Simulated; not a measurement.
Single points with PBE, PAW, spin-restricted, at the geometries given.

Task: Rank them by pressure, from most stretched to most compressed.
A.
ThSb (420 eV, 9×9×9 mesh on the cell that ran, as a rule the primitive one, fermi-dirac 0.1383 eV)
```
Sb Th
1.0
     0.00000    3.12967    3.12967
     3.12967    0.00000    3.12967
     3.12967    3.12967    0.00000
Sb Th
1 1
Direct
  0.50000 0.50000 0.50000
  0.00000 0.00000 0.00000
```
B.
TiPbO3 (420 eV, 6×6×6 mesh on the cell that ran, as a rule the primitive one, fermi-dirac 0.1 eV)
Space group P4mm (No. 99). a = 3.982 Å, b = 3.982 Å, c = 4.061 Å, α = 90.00°, β = 90.00°, γ = 90.00°
```csv
atom,site,symmetry,x,y,z
Pb,1a,4mm,0.0000,0.0000,0.0000
Ti,1b,4mm,0.5000,0.5000,0.5230
O,1b,4mm,0.5000,0.5000,0.0660
O,2c,2mm.,0.5000,0.0000,0.5670
```
C.
LaAg (420 eV, 9×9×9 mesh on the cell that ran, as a rule the primitive one, fermi-dirac 0.1 eV)
```cif
data_structure
_symmetry_space_group_name_H-M 'Pm-3m'
_symmetry_Int_Tables_number 221
_cell_length_a 3.8187
_cell_length_b 3.8187
_cell_length_c 3.8187
_cell_angle_alpha 90.000
_cell_angle_beta 90.000
_cell_angle_gamma 90.000
_cell_volume 55.68
loop_
_atom_site_label
_atom_site_type_symbol
_atom_site_symmetry_multiplicity
_atom_site_Wyckoff_symbol
_atom_site_fract_x
_atom_site_fract_y
_atom_site_fract_z
_atom_site_occupancy
La1 La 1 b 0.50000 0.50000 0.50000 1
Ag1 Ag 1 a 0.00000 0.00000 0.00000 1
```

Result: B (-2.8 GPa), C (0.5 GPa), A (4.8 GPa).

Origins: LaAg, a database entry at a rescaled volume; TiPbO3, a database entry at a rescaled volume; ThSb, a known structure type with other elements, at an estimated volume.

Time and hardware: 3 timed runs behind this (inputs of 2 to 10 atoms) needed 14 s to 2.4 min of wall time each, on one thread of Arm Neoverse V1 or Intel Xeon Platinum 8488C (Sapphire Rapids). Launch command: `dft run input.yaml --threads 1 --pin off --max-ram 2560MiB --backend cpu --events-out ev --progress --plain --runs-dir out`. The hosts were shared, and the program was a development build.
